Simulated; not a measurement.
# NiH2O2 (P-3m1): band structure with LDA

Aim: the band structure of NiH2O2 with LDA.

All numbers are computed with an electronic-structure code; they aren't measurements. Logs are shortened: lines on timing, memory, paths and dates and some standing lists are left out, and cuts for length are marked.

### 1 Starting point

Symmetry: P-3m1, No. 164, trigonal system. Conventional cell: a = 3.127 Å, b = 3.127 Å, c = 4.606 Å, α = 90.00°, β = 90.00°, γ = 120.00°. Ni (site symmetry -3m) is surrounded by 6 O at 2.06 Å. O (site symmetry 3m) has 1 H at 1.10 Å as nearest neighbours. H (site symmetry 3m) is surrounded by 1 O at 1.10 Å.

### 2 Band structure, LDA, collinear spin, ferromagnetic start

Contents of input.yaml:

```yaml
crystal:
  lattice:
    - [3.1268, 0.0, 0.0]
    - [-1.5634, 2.7078882326, 0.0]
    - [0.0, 0.0, 4.606]
  atoms:
    - { symbol: Ni, position: [0.0, 0.0, 0.0], spin: 1.0 }
    - { symbol: O, position: [0.6666666667, 0.3333333333, 0.7847] }
    - { symbol: O, position: [0.3333333333, 0.6666666667, 0.2153] }
    - { symbol: H, position: [0.6666666667, 0.3333333333, 0.5463] }
    - { symbol: H, position: [0.3333333333, 0.6666666667, 0.4537] }
hamiltonian:
  xc: lda
  pseudopotentials: { kind: paw }
magnetization:
  spin_polarized: true
kpoints:
  mp_grid: { grid: [10, 10, 6] }
  band_path:
    path:
      - [[0.0, 0.0, 0.0], [0.5, 0.0, 0.0], [0.3333333333, 0.3333333333, 0.0], [0.0, 0.0, 0.0], [0.0, 0.0, 0.5], [0.5, 0.0, 0.5], [0.3333333333, 0.3333333333, 0.5], [0.0, 0.0, 0.5]]
      - [[0.5, 0.0, 0.5], [0.5, 0.0, 0.0]]
      - [[0.3333333333, 0.3333333333, 0.0], [0.3333333333, 0.3333333333, 0.5]]
    npoints: 14
scf:
  occupations: { method: fermi_dirac, width: 0.05 }
  n_extra_bands: 12
output:
  forces: true
  stress: true
  eigenvalues: true
  fatbands: true
```

Potentials or basis: built-in PAW.

Command:

```
$ dft run input.yaml --threads 2 --pin off --max-ram 5632MiB --backend cpu --events-out ev --progress --plain --runs-dir out
```

Output:

```text
Warning: RAYON_NUM_THREADS=2 ignored (pool sized by the plan → 2); use --threads N
scf.n_extra_bands = 12 over 16 filled bands (N_el = 32.0): the run solves 28 bands
Engine: dft, aarch64-unknown-linux-gnu
Pseudopotentials: kind: paw
Pseudopotential: Ni, paw, valence charge 18, recommended cutoff 420 eV (normal), Ni.paw
Pseudopotential: O, paw, valence charge 6, recommended cutoff 420 eV (normal), O.paw
Pseudopotential: H, paw, valence charge 1, recommended cutoff 420 eV (normal), H.paw
Functional definition: SPW92
  exchange = slater_x
  correlation = pw_c
Crystal: 5 atoms, lattice volume = 38.999 Å³
Basis set: ecut = 420 eV, 759 PW (Γ)
Bands: 28, of which v1, the nominal top of the filled ones, is band 16 counted from 1 (15 counted from 0)
Symmetry: 12 space group operations
Space group: P-3m1 (ITA 164), of the structure as read, at distance tolerance 3.4e-5 Å
Magnetic group: BNS 164.85 (UNI 1315), of the structure as read, at distance tolerance 3.4e-5 Å
k-points: 72 of 600
Non-local potential: Ni, projectors of the file, l = 0: 3, l = 1: 2, l = 2: 3, l = 3: 1
Non-local potential: O, projectors of the file, l = 0: 2, l = 1: 2, l = 2: 1
Non-local potential: H, projectors of the file, l = 0: 2, l = 1: 1
PAW form: soft (Blöchl's): semilocal exchange-correlation on the pseudo side does not see the compensation charge
PAW frozen core: Ni, regenerated for the run's functional, and the local potential with it (the file was generated under x = pbe(κ = 0.804, μ = 0.2195149727645171), c = pbe(β = 0.06672455060314922))
PAW frozen core: O, regenerated for the run's functional, and the local potential with it (the file was generated under x = pbe(κ = 0.804, μ = 0.2195149727645171), c = pbe(β = 0.06672455060314922))
PAW one-centre angular grid: Ni, 590 points (default); XC on 64 Gauss nodes
PAW one-centre angular grid: O, 110 points (default); XC on 64 Gauss nodes
PAW one-centre angular grid: H, 110 points (default); XC on 64 Gauss nodes
Initial density: superposition of atomic densities (chi_scale 0.1, normalization cell, long waves kept (reshape's long-wave potential 0.14 eV rms))
Starting moments: Σ|m| = 1 μB on 1 of 5 sites
Initial wavefunctions: pseudopotential atomic-orbital guess
Functional: x = slater, c = lda
SCF iter   1: F=—  HF=-6915.731553 eV  |F-HF|=—  |Δ(HF+E_count)|=         —  Δρ=2.27e-1 (↑9.66e-2 ↓2.27e-1)  dr2=3.43e1  dr2_m=1.72e0  M=0.082 μB ∫|m|=0.083 μB  β_m=0.30  ethr=3.10e-3  ⟨swp⟩=4.8  Hψ=16909  notcnv=0  defer=13
Mixer restart at iter 1: flushing history
preconditioner: auto → none  [metal: Δε(μ)=0.033 eV  Ē_g=19.238 eV  σ=0.050 eV  W_gap=0.16  n_scr=8 (ndim 8)  ℏωp=29.1 eV  f_vac=0.003  D(μ)=1.81/eV (n_scr^D=22)  sad-step TF]
SCF iter   2: F=—  HF=-6914.991171 eV  |F-HF|=—  |Δ(HF+E_count)|=   7.40e-1  Δρ=9.54e-2 (↑9.54e-2 ↓7.88e-2)  dr2=3.81e0  dr2_m=2.14e0  M=1.944 μB ∫|m|=1.946 μB  β_m=0.30  ethr=3.10e-3  ⟨swp⟩=3.5  Hψ=10041  notcnv=0  defer=510
SCF iter   3: F=—  HF=-6914.040365 eV  |F-HF|=—  |Δ(HF+E_count)|=   9.51e-1  Δρ=8.39e-2 (↑5.69e-2 ↓8.39e-2)  dr2=4.41e-1  dr2_m=1.53e0  M=1.997 μB ∫|m|=2.003 μB  β_m=0.45  ethr=3.10e-3  ⟨swp⟩=3.5  Hψ=7807  notcnv=0  defer=556
[... 9 lines left out ...]
SCF iter  12: F=—  HF=-6913.589584 eV  |F-HF|=—  |Δ(HF+E_count)|=   1.77e-7  Δρ=1.82e-5 (↑1.82e-5 ↓1.71e-5)  dr2=1.29e-8  dr2_m=1.08e-7  M=2.000 μB ∫|m|=2.029 μB  β_m=0.75  ethr=3.29e-9  ⟨swp⟩=2.2  Hψ=5356  notcnv=0  defer=586
SCF iter  13: F=-6913.589584 eV  HF=-6913.589584 eV  |F-HF|=2.14e-9  |Δ(HF+E_count)|=   2.88e-9  Δρ=2.99e-6 (↑1.14e-6 ↓2.99e-6)  dr2=2.85e-9  dr2_m=9.31e-10  M=2.000 μB ∫|m|=2.029 μB  ethr=4.03e-11  ⟨swp⟩=8.0  Hψ=19881  notcnv=0
SCF 1 converged in 13 iterations: F = -6913.589584 eV  dr2 = 2.85e-9
NSCF: frozen V_eff on 129 k-points
SCF converged after 13 iterations
Magnetization: 1.9995 μB (16.9998 up, 15.0002 down)
Absolute magnetization: 2.0282 μB (∫|ρ↑−ρ↓|, with the PAW one-centre terms)
Spin contamination: 0.0031 ħ² per cell (⟨S²⟩ above its minimum at these occupations)
Per-site moments (μB) at R_I (Å): [(1.5389986240392852, 0.8496270793560011), (0.10731781831043315, 0.45295403999999984), (0.10731781831043322, 0.45295404000000006), (0.0020191108308261676, 0.45295403999999984), (0.002019110830826107, 0.45295404000000006)]
Free energy (F): -6913.589584 eV
Harris-Foulkes:  -6913.589584 eV  (|F-HF|=2.14e-9)
Internal energy: -6913.589425 eV  (E = F + TS)
E sigma→0 (E₀):  -6913.589504 eV
Entropy (-TS):   -0.000158 eV (-0.032 meV/atom)
Fermi energy:    7.667152 eV
--- Per-component energies (eV) ---
  E_band       = -498.017381
  E_kinetic    = 645.936967
  E_local      = -5802.344142  (includes V_loc(G=0)·N_el)
  E_nonlocal   = 747.133032
  E_hartree    = 2412.910600
  E_xc         = -242.085523
  E_vxc        = -312.267682  (∫ρ·V_xc dr)
  E_paw        = -1859.754571  (= ΣΔE_a)
  E_vpaw       = -602.302618  (= ΣTr[D̂ρ^β])
  E_aug_tail   = 0.003364  (compensation charges beyond the density's cutoff)
  E_ewald      = -2816.017115
  E_core_change = 0.627963  (= ΣΔE_core)
  E_smearing   = -0.000158  (= −TS)
  E_closure    = 0.000000  (closes the sum)
  Σ components = -6913.589584   (vs F -6913.589584, Δ=0.00e0)
--- Forces (eV/Å), atoms counted from 1 ---
  atom   1  Ni     0.00000000     0.00000000     0.00000000
  atom   2  O      0.00000000     0.00000000    -3.04811435
  atom   3  O     -0.00000000    -0.00000000     3.04811435
  atom   4  H      0.00000000     0.00000000     3.28760094
  atom   5  H     -0.00000000    -0.00000000    -3.28760094
  max |Σ_I F_I| component: 4.44e-16 eV/Å
--- Stress (GPa, compression-positive) ---
       -7.866106      -0.000000      -0.000000
       -0.000000      -7.866106      -0.000000
       -0.000000      -0.000000     -38.567076
  P = ⅓ Tr σ = -18.0998 GPa (-180.998 kbar)
--- Band table (eV; the first three rows and the last of 144) ---
  k-point 0 ↑: bands = ["-95.8876", "-56.7082", "-56.7082", "-56.6368", "-12.9988", "-11.3975", "-2.2233", "2.0167", "2.0167", "2.3454", "4.6175", "4.6175", "5.3527", "5.3527", "5.6936", "7.3212", "7.3212", "8.4089", "12.5863", "16.3272", "20.9126", "21.6287", "21.6287", "22.2800", "24.7776", "24.7776", "27.2165", "27.2165"]
  k-point 1 ↑: bands = ["-95.8876", "-56.7082", "-56.7082", "-56.6368", "-12.9119", "-11.5294", "-1.9680", "1.9030", "2.0306", "2.0306", "4.5790", "4.5790", "5.3524", "5.3524", "5.6936", "7.3526", "7.3526", "8.8884", "12.7904", "15.9894", "19.6536", "21.5446", "21.5446", "23.4636", "24.6603", "24.6603", "26.5081", "26.5081"]
  k-point 2 ↑: bands = ["-95.8876", "-56.7082", "-56.7082", "-56.6368", "-12.6664", "-11.8616", "-1.2732", "0.9114", "2.0586", "2.0586", "4.5042", "4.5042", "5.3507", "5.3507", "5.6827", "7.4136", "7.4136", "9.9428", "13.0733", "15.5258", "17.9563", "21.4164", "21.4164", "24.1235", "24.1235", "24.3045", "26.5289", "26.8753"]
  k-point 71 ↓: bands = ["-93.9829", "-54.8572", "-54.8547", "-54.8304", "-11.4377", "-11.4172", "-0.2764", "-0.2119", "2.2494", "3.0468", "3.1079", "3.2497", "6.6757", "6.9159", "6.9349", "8.5793", "8.6637", "12.8644", "13.3333", "15.1203", "17.0415", "18.8878", "19.6985", "23.4967", "25.3152", "25.4259", "26.0304", "28.8708"]
```

bands.tsv:

```text
[... 151 lines left out ...]
```

Wall time 12 s (2 threads of Arm Neoverse V1, shared host); peak memory 0.4 GiB.

Results:

- Free energy: -6913.5896 eV
- Pressure: -18.1 GPa
- Largest force: 3.288 eV/Å
- Band gap on the k mesh: 0.44 eV, indirect (least direct gap 0.82 eV)
- Band gap along the path: 0.60 eV, indirect (least direct gap 0.91 eV)
- Net moment: 2.00 μB per cell
- Absolute moment: 2.03 μB per cell
- Site moments: Ni +1.54; O +0.11; H +0.00 μB

Forces on the atoms (eV/Å):
```
Ni   0.000  0.000  0.000
O    0.000  0.000 -3.048
O    0.000  0.000  3.048
H    0.000  0.000  3.288
H    0.000  0.000 -3.288
```

Levels at the corners of the path, in eV from the valence-band top:
Spin up:
```
point  band 13  band 14  band 15  band 16  band 17  band 18  band 19  band 20  band 21  band 22
    Γ    -2.09    -2.09    -1.75    -0.12    -0.12     0.97     5.14     8.88    13.47    14.19
    M    -2.16    -1.73    -1.62    -1.24    -0.11     4.60     6.05     7.77    10.59    11.09
    K    -1.94    -1.76    -1.76    -1.08    -1.08     5.89     5.89     7.74     9.39    12.36
    Γ    -2.09    -2.09    -1.75    -0.12    -0.12     0.97     5.14     8.88    13.47    14.19
    A    -2.09    -2.09    -1.77     0.00     0.00     3.19     5.48     8.38     9.37    13.93
    L    -2.09    -1.74    -1.64    -1.18    -0.32     4.78     5.25     8.23     9.22    11.02
    H    -1.88    -1.69    -1.69    -0.67    -0.67     5.52     5.52     7.39     9.20    11.59
    A    -2.09    -2.09    -1.77     0.00     0.00     3.19     5.48     8.38     9.37    13.93
    L    -2.09    -1.74    -1.64    -1.18    -0.32     4.78     5.25     8.23     9.22    11.02
    M    -2.16    -1.73    -1.62    -1.24    -0.11     4.60     6.05     7.77    10.59    11.09
    K    -1.94    -1.76    -1.76    -1.08    -1.08     5.89     5.89     7.74     9.39    12.36
    H    -1.88    -1.69    -1.69    -0.67    -0.67     5.52     5.52     7.39     9.20    11.59
```
Spin down:
| point | band 11 | band 12 | band 13 | band 14 | band 15 | band 16 | band 17 | band 18 | band 19 | band 20 |
| --- | --- | --- | --- | --- | --- | --- | --- | --- | --- | --- |
| Γ | -2.44 | -2.44 | -0.82 | -0.82 | -0.66 | 1.17 | 1.52 | 1.52 | 5.25 | 9.20 |
| M | -3.93 | -3.89 | -1.06 | -0.51 | -0.48 | 0.80 | 1.57 | 4.80 | 6.27 | 8.10 |
| K | -5.14 | -3.47 | -0.84 | -0.48 | -0.48 | 0.77 | 0.77 | 6.16 | 6.16 | 7.96 |
| Γ | -2.44 | -2.44 | -0.82 | -0.82 | -0.66 | 1.17 | 1.52 | 1.52 | 5.25 | 9.20 |
| A | -2.60 | -2.60 | -0.84 | -0.84 | -0.72 | 1.64 | 1.64 | 3.38 | 5.78 | 8.51 |
| L | -4.08 | -3.58 | -1.01 | -0.52 | -0.48 | 0.82 | 1.41 | 5.02 | 5.40 | 8.35 |
| H | -4.39 | -4.22 | -0.76 | -0.52 | -0.52 | 1.19 | 1.19 | 5.68 | 5.68 | 7.55 |
| A | -2.60 | -2.60 | -0.84 | -0.84 | -0.72 | 1.64 | 1.64 | 3.38 | 5.78 | 8.51 |
| L | -4.08 | -3.58 | -1.01 | -0.52 | -0.48 | 0.82 | 1.41 | 5.02 | 5.40 | 8.35 |
| M | -3.93 | -3.89 | -1.06 | -0.51 | -0.48 | 0.80 | 1.57 | 4.80 | 6.27 | 8.10 |
| K | -5.14 | -3.47 | -0.84 | -0.48 | -0.48 | 0.77 | 0.77 | 6.16 | 6.16 | 7.96 |
| H | -4.39 | -4.22 | -0.76 | -0.52 | -0.52 | 1.19 | 1.19 | 5.68 | 5.68 | 7.55 |

Caveat: the pressure holds a Pulay correction of +1.0 GPa for the finite cutoff; a cell with one magnetic atom can't hold antiferromagnetic order, which such compounds often take; the PAW data sets come from PBE, with cores solved anew for the run's functional, which leaves a small shift of forces and pressure; forces of over 1 eV/Å show positions far from the minimum, so gaps and moduli don't describe the material at rest. As with any semilocal functional, this LDA gap is likely too small.
